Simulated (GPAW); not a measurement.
A run of GPAW 26.7.0:

The input run.py:

```python
from ase import Atoms
from ase.dft.bandgap import bandgap
from ase.io import write
from ase.units import GPa
from gpaw import GPAW, PW, setup_paths

setup_paths.insert(0, '.')

atoms = Atoms(['Se', 'Mn'],
              cell=[[0.0, 2.7342916492, 2.7342916492],
                    [2.7342916492, 0.0, 2.7342916492],
                    [2.7342916492, 2.7342916492, 0.0]],
              scaled_positions=[[0.5, 0.5, 0.5],
                                [0.0, 0.0, 0.0]],
              pbc=True)
atoms.set_initial_magnetic_moments([0.0, 5.0])

calc = GPAW(mode=PW(450),
            xc='PBEsol',
            kpts={'size': (7, 7, 7), 'gamma': True},
            occupations={'name': 'fermi-dirac', 'width': 0.05},
            nbands=21,
            maxiter=120,
            txt='gpaw.txt')
atoms.calc = calc
energy = atoms.get_potential_energy()
forces = atoms.get_forces()
stress = atoms.get_stress()
calc.write('gs.gpw')
write('result.traj', atoms)
print(f'Energy: {energy:.6f} eV')
print('Forces (eV/A):')
print(forces.round(4))
print('Stress (GPa):', (stress / GPa).round(3))
print('Moments:', calc.get_magnetic_moments().round(3))
print('Fermi level:', round(calc.get_fermi_level(), 4), 'eV')
print(f'Gap: {bandgap(calc)[0]:.4f} eV, direct: {bandgap(calc, direct=True)[0]:.4f} eV')
```

Potentials or basis: PAW data sets generated in the run's folder for this functional, pw.

Command:

```sh
$ gpaw-setup -f PBEsol Mn Se
$ OMP_NUM_THREADS=1 python run.py
```

Hardware: 1 thread of Arm Neoverse V2, with other jobs on the host.

**Question.** Estimate the wall time of this run.

**Answer.** It took 13 s on 1 thread of Arm Neoverse V2, with other jobs on the host, peak memory 0.15 GiB. Counts: scf iterations 9, plane waves 905, bands 21, k points 20.
